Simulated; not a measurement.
input.yaml

```yaml
crystal:
  lattice:
    - [0.0, 3.293469, 3.293469]
    - [3.293469, 0.0, 3.293469]
    - [3.293469, 3.293469, 0.0]
  atoms:
    - { symbol: Li, position: [0.1930691468, 0.3069308532, 0.3069308532] }
    - { symbol: Li, position: [0.75, 0.75, 0.75] }
    - { symbol: Li, position: [0.5, 0.5, 0.5] }
    - { symbol: In, position: [0.0, 0.0, 0.0] }
basis:
  ecutwfc: 420
kpoints:
  mp_grid: { grid: [10, 10, 10] }
hamiltonian:
  xc: pbe
scf:
  occupations: { method: gaussian, width: 0.1 }
output:
  forces: true
  stress: true
  eigenvalues: true
```

It can be run as
```bash
dft run input.yaml --threads 1 --pin off --backend cpu --events-out ev --progress --plain --runs-dir out  # memory cap (--max-ram) not shown
```

These are results of DFT PBE, scalar-relativistic, plane waves, PAW, not measurements.

From the run's log, abridged (final results; tables in files aren't shown):

```
SCF 1 converged in 7 iterations: F = -6212.745426 eV  dr2 = 3.76e-9
SCF converged after 7 iterations
Free energy (F): -6212.745426 eV
Harris-Foulkes:  -6212.745426 eV  (|F-HF|=3.23e-9)
Internal energy: -6212.736757 eV  (E = F + TS)
E sigma→0 (E₀):  -6212.741091 eV
Entropy (-TS):   -0.008668 eV (-2.167 meV/atom)
Fermi energy:    4.731890 eV
--- Per-component energies (eV) ---
  E_band       = -327.630969
  E_kinetic    = 308.672756
  E_local      = -1701.166048  (includes V_loc(G=0)·N_el)
  E_nonlocal   = 265.881511
  E_hartree    = 639.319576
  E_xc         = -247.894628
  E_vxc        = -141.260393  (∫ρ·V_xc dr)
  E_paw        = -4215.954103  (= ΣΔE_a)
  E_vpaw       = -338.395686  (= ΣTr[D̂ρ^β])
  E_aug_tail   = 0.000066  (compensation charges beyond the density's cutoff)
  E_ewald      = -1261.595886
  E_smearing   = -0.008668  (= −TS)
--- Forces (eV/Å), atoms counted from 1 ---
  atom   1  Li    -0.89902494     0.00000000     0.00000000
  atom   2  Li     0.09427838     0.00000000     0.00000000
  atom   3  Li     0.28578742     0.00000000     0.00000000
  atom   4  In     0.51894401     0.00000000     0.00000000
--- Stress (GPa, compression-positive) ---
        1.004350       0.000000       0.000000
        0.000000       1.731522      -0.915127
        0.000000      -0.915127       1.731522
  P = ⅓ Tr σ = 1.4891 GPa (14.891 kbar)
--- Band table (eV; the first three rows and the last of 171) ---
  k-point 0: bands = ["-41.4755", "-41.1439", "-41.1116", "-9.3595", "-9.3560", "-9.3383", "-9.3107", "-9.3098", "-1.7602", "6.7115", "6.9971", "7.0915", "8.3491", "8.5375", "8.5694"]
  k-point 1: bands = ["-41.4755", "-41.1439", "-41.1117", "-9.3584", "-9.3541", "-9.3370", "-9.3109", "-9.3102", "-1.6867", "5.8744", "6.7812", "6.8156", "8.6062", "8.9386", "9.0362"]
  k-point 2: bands = ["-41.4753", "-41.1438", "-41.1119", "-9.3551", "-9.3497", "-9.3341", "-9.3110", "-9.3108", "-1.4717", "4.5392", "6.3945", "6.5359", "8.7685", "8.8330", "9.0835"]
  k-point 170: bands = ["-41.4741", "-41.1441", "-41.1126", "-9.3433", "-9.3328", "-9.3271", "-9.3176", "-9.3044", "-0.0643", "2.8998", "3.3109", "3.9642", "8.5226", "9.5407", "10.0784"]
```

The run converged.

The PBE single point behind this (4 atoms in its input) took 17 s (wall time) on one thread (processor not recorded). The program was a development build.
